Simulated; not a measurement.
# Where the states of LaRu₂ lie

```cif
data_structure
_symmetry_space_group_name_H-M 'Fd-3m:1'
_symmetry_Int_Tables_number 227
_cell_length_a 7.7100
_cell_length_b 7.7100
_cell_length_c 7.7100
_cell_angle_alpha 90.000
_cell_angle_beta 90.000
_cell_angle_gamma 90.000
_cell_volume 458.31
loop_
_atom_site_label
_atom_site_type_symbol
_atom_site_symmetry_multiplicity
_atom_site_Wyckoff_symbol
_atom_site_fract_x
_atom_site_fract_y
_atom_site_fract_z
_atom_site_occupancy
La1 La 8 a 0.50000 0.00000 0.50000 1
Ru1 Ru 16 d 0.12500 0.62500 0.12500 1
```

The runs use the primitive cell with vectors (0.000, 3.855, 3.855), (3.855, 0.000, 3.855), (3.855, 3.855, 0.000) Å, to which the k mesh refers.

Symmetry: Fd-3m, No. 227, cubic system. Conventional cell: a = 7.710 Å, b = 7.710 Å, c = 7.710 Å, α = 90.00°, β = 90.00°, γ = 90.00°. Around La (site symmetry -43m) lie 12 Ru at 3.20 Å and 4 La at 3.34 Å. Ru (site symmetry -3m) is surrounded by 6 Ru at 2.73 Å.

The cell is COD entry 1523459, as deposited and not checked against the literature; nothing was relaxed.

Spin–orbit coupling is left out, though it moves levels of the heavy atoms by tenths of an eV or more.

Theory: DFT, PBE, all-electron LAPW, scalar-relativistic.

Numerical set-up: a Γ-centred 7×7×7 k mesh, Fermi–Dirac smearing of 0.08 eV, basis error target 1 meV/atom, no spin polarisation.

States per eV and cell, averaged over 0.4 eV, from -5.8 to 2.8 eV, with energies (bin centres) from the Fermi level; empty bins are left out. The partial columns, the largest 5 alone, are projections on Löwdin-orthogonalised atomic shells (those that the program's projection atoms carry: the occupied ones and, for some elements, an empty d or f shell; other empty shells have no column), summed over atoms of an element. Weights on diffuse s and p shells depend on that basis and aren't pure angular character.

```json
{"E (eV)": "-5.7", "total": "0.17", "Ru 4d": "0.07", "La 5d": "0.00", "La 4f": "0.00", "Ru 5s": "0.06", "La 6s": "0.02"}
{"E (eV)": "-5.3", "total": "0.55", "Ru 4d": "0.27", "La 5d": "0.01", "La 4f": "0.00", "Ru 5s": "0.19", "La 6s": "0.04"}
{"E (eV)": "-4.9", "total": "1.30", "Ru 4d": "0.75", "La 5d": "0.04", "La 4f": "0.00", "Ru 5s": "0.40", "La 6s": "0.04"}
{"E (eV)": "-4.5", "total": "1.79", "Ru 4d": "1.06", "La 5d": "0.12", "La 4f": "0.00", "Ru 5s": "0.52", "La 6s": "0.02"}
{"E (eV)": "-4.1", "total": "2.67", "Ru 4d": "1.68", "La 5d": "0.38", "La 4f": "0.01", "Ru 5s": "0.49", "La 6s": "0.03"}
{"E (eV)": "-3.7", "total": "6.75", "Ru 4d": "4.62", "La 5d": "1.05", "La 4f": "0.04", "Ru 5s": "0.74", "La 6s": "0.13"}
{"E (eV)": "-3.3", "total": "6.52", "Ru 4d": "5.05", "La 5d": "0.64", "La 4f": "0.05", "Ru 5s": "0.37", "La 6s": "0.25"}
{"E (eV)": "-2.9", "total": "11.08", "Ru 4d": "8.69", "La 5d": "1.09", "La 4f": "0.08", "Ru 5s": "0.51", "La 6s": "0.42"}
{"E (eV)": "-2.5", "total": "10.66", "Ru 4d": "8.48", "La 5d": "1.19", "La 4f": "0.10", "Ru 5s": "0.43", "La 6s": "0.19"}
{"E (eV)": "-2.1", "total": "10.54", "Ru 4d": "7.90", "La 5d": "1.56", "La 4f": "0.10", "Ru 5s": "0.53", "La 6s": "0.13"}
{"E (eV)": "-1.7", "total": "7.36", "Ru 4d": "5.50", "La 5d": "1.16", "La 4f": "0.09", "Ru 5s": "0.31", "La 6s": "0.09"}
{"E (eV)": "-1.3", "total": "9.52", "Ru 4d": "7.01", "La 5d": "1.27", "La 4f": "0.17", "Ru 5s": "0.50", "La 6s": "0.30"}
{"E (eV)": "-0.9", "total": "7.47", "Ru 4d": "5.50", "La 5d": "0.99", "La 4f": "0.14", "Ru 5s": "0.48", "La 6s": "0.14"}
{"E (eV)": "-0.5", "total": "8.39", "Ru 4d": "6.62", "La 5d": "0.81", "La 4f": "0.21", "Ru 5s": "0.44", "La 6s": "0.10"}
{"E (eV)": "-0.1", "total": "12.28", "Ru 4d": "10.38", "La 5d": "0.80", "La 4f": "0.34", "Ru 5s": "0.44", "La 6s": "0.07"}
{"E (eV)": "0.3", "total": "7.15", "Ru 4d": "6.01", "La 5d": "0.68", "La 4f": "0.15", "Ru 5s": "0.13", "La 6s": "0.02"}
{"E (eV)": "0.7", "total": "2.43", "Ru 4d": "1.73", "La 5d": "0.43", "La 4f": "0.08", "Ru 5s": "0.05", "La 6s": "0.04"}
{"E (eV)": "1.1", "total": "5.20", "Ru 4d": "2.52", "La 5d": "1.53", "La 4f": "0.43", "Ru 5s": "0.15", "La 6s": "0.23"}
{"E (eV)": "1.5", "total": "4.24", "Ru 4d": "1.55", "La 5d": "1.16", "La 4f": "0.44", "Ru 5s": "0.18", "La 6s": "0.63"}
{"E (eV)": "1.9", "total": "3.51", "Ru 4d": "0.61", "La 5d": "1.22", "La 4f": "0.75", "Ru 5s": "0.15", "La 6s": "0.54"}
{"E (eV)": "2.3", "total": "10.02", "Ru 4d": "3.49", "La 5d": "3.86", "La 4f": "2.17", "Ru 5s": "0.11", "La 6s": "0.16"}
{"E (eV)": "2.7", "total": "12.49", "Ru 4d": "1.92", "La 5d": "3.24", "La 4f": "6.76", "Ru 5s": "0.18", "La 6s": "0.07"}
```

(1) Which of the resolved shells contributes most within 0.3 eV of the Fermi level?

(2) Where is the centre of the filled Ru 4d states between -14 eV and the top of the filled states?

## Answers

(1) Ru 4d, with 84 % of all states there; La 5d follows with 7 %.

(2) -2.01 eV from the Fermi level.

The run behind this (6 atoms in its input) took 2.2 min of wall time on 2 threads of Intel Xeon Platinum 8259CL (Skylake/Cascade Lake), with a peak memory of 0.82 GiB. Command: `dft run input.yaml --threads 2 --pin off --max-ram 6144MiB --backend cpu --events-out ev --progress --plain --runs-dir out`. The host was shared, so the time is rough. The program was a development build.
